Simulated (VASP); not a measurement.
# MnAu: spin spirals

MnAu, Pm-3m (no. 221), 2 atoms in the cell. LDA, spin spirals by the generalised Bloch condition; PAW potentials Au, Mn_pv (LDA set).

Cutoff of each spinor part (eV): 320; U: none.

## Input

INCAR.step1:
```
SYSTEM = MnAu
PREC = Accurate
ENCUT = 420
EDIFF = 1E-4
NELM = 200
ALGO = Normal
ISMEAR = 1
SIGMA = 0.1
LREAL = .FALSE.
LASPH = .TRUE.
LMAXMIX = 4
LWAVE = .FALSE.
LCHARG = .FALSE.
GGA = CA
VOSKOWN = 1
ENINI = 320
LNONCOLLINEAR = .TRUE.
ISYM = -1
GGA_COMPAT = .FALSE.
MAGMOM = 0 0 0 4.5 0 0
LSPIRAL = .TRUE.
LZEROZ = .TRUE.
I_CONSTRAINED_M = 1
LAMBDA = 0.0
M_CONSTR = 0 0 0 4.5 0 0
RWIGS = 1.37 1.40
NBANDS = 38
QSPIRAL = 0 0 0
```

INCAR.step2, as INCAR.step1 but for:
```
- QSPIRAL = 0 0 0
+ QSPIRAL = -0.15 -0.15 -0.15
```

INCAR.step3 changes the same tag again: QSPIRAL = -0.5 -0.5 -0.5.

KPOINTS:
```
Automatic mesh
0
Gamma
  16 16 16
  0 0 0
```

POSCAR:
```
MnAu
1.0
    3.2077580700      0.0000000000      0.0000000000
    0.0000000000      3.2077580700      0.0000000000
    0.0000000000      0.0000000000      3.2077580700
Au Mn
1 1
Direct
    0.0000000000      0.0000000000      0.0000000000
    0.5000000000      0.5000000000      0.5000000000
```

Commands (each step's output is kept before the next begins):
```
cat potpaw_LDA.64/Au/POTCAR potpaw_LDA.64/Mn_pv/POTCAR > POTCAR
cp INCAR.step1 INCAR
mpirun -np 4 vasp_ncl > vasp.out
rm WAVECAR CHG
cp INCAR.step2 INCAR
mpirun -np 4 vasp_ncl > vasp.out
rm WAVECAR CHG
cp INCAR.step3 INCAR
mpirun -np 4 vasp_ncl > vasp.out
```

## Result

- Lowest energy against q = 0 (meV per cell): -103.1

Spin spirals:

| q (reciprocal lattice) | length of q (1/Å) | Energy (meV per cell) | Moment (muB) |
|---|---|---|---|
| 0.000 0.000 0.000 | 0.000 | 0.0 | 3.91 |
| -0.150 -0.150 -0.150 | 0.509 | -27.7 | 3.94 |
| -0.500 -0.500 -0.500 | 1.696 | -103.1 | 3.91 |

VASP 6.6.1 took 4604 s on 4 cores (Intel Xeon Platinum 8259CL @ 2.50GHz (Skylake/Cascade Lake)), a shared host.
